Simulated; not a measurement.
# How much does the functional matter for the cell of LuPd3?

The starting cell is an entry of the Crystallography Open Database (1973):

```xyz
4
Lattice="4.0290 0.0000 0.0000 0.0000 4.0290 0.0000 0.0000 0.0000 4.0290" Properties=species:S:1:pos:R:3 pbc="T T T"
Lu    0.0000    0.0000    0.0000
Pd    0.0000    2.0145    2.0145
Pd    2.0145    0.0000    2.0145
Pd    2.0145    2.0145    0.0000
```

Atoms and cell were relaxed at zero pressure with plane-wave PAW DFT (one set of PAW datasets, made under PBE, for all functionals; 420 eV; 8×8×8 Γ-centred mesh, fermi-dirac occupations of width 0.100 eV; no spin polarisation, no spin-orbit coupling, no dispersion correction), keeping the symmetry (Pm-3m, No. 221).

Problem. How do the functionals compare with each other and with the entry?

Solution. The relaxed conventional cells:

```tsv
functional	a (Å)	volume (Å³/atom)	formation energy (eV/atom)
LDA	3.974	15.69	-0.921
PBEsol	4.018	16.21	-0.891
PBE	4.089	17.09	-0.878
the entry	4.029	16.35	–
```

LDA gives the smallest volume and PBE the largest, 8.9 % more, the usual order, since LDA overbinds and PBE's gradient terms loosen the lattice. Against the entry's volume: LDA -4.0 %, PBEsol -0.8 %, PBE +4.5 %; PBEsol comes nearest. The formation energies span 0.04 eV an atom, lowest under LDA.

Caveats: each relaxation keeps the start's symmetry, so a distorted cell may lie lower; computed cells are at 0 K with fixed nuclei, while the entry holds thermal expansion, often some tenths of a per cent in volume and more in soft crystals; formation energies are at zero smearing against the elements' usual phases under the same functional, gases as free molecules, uncorrected.

Timing: 4 timed runs behind this (inputs of 4 atoms) took 12 to 21 s of wall time each, on 2 threads of Intel Xeon Platinum 8488C (Sapphire Rapids). Launch command: `dft run input.yaml --threads 2 --pin off --max-ram 5632MiB --backend cpu --events-out ev --progress --plain --runs-dir out`. The hosts were shared, and the program was a development build.
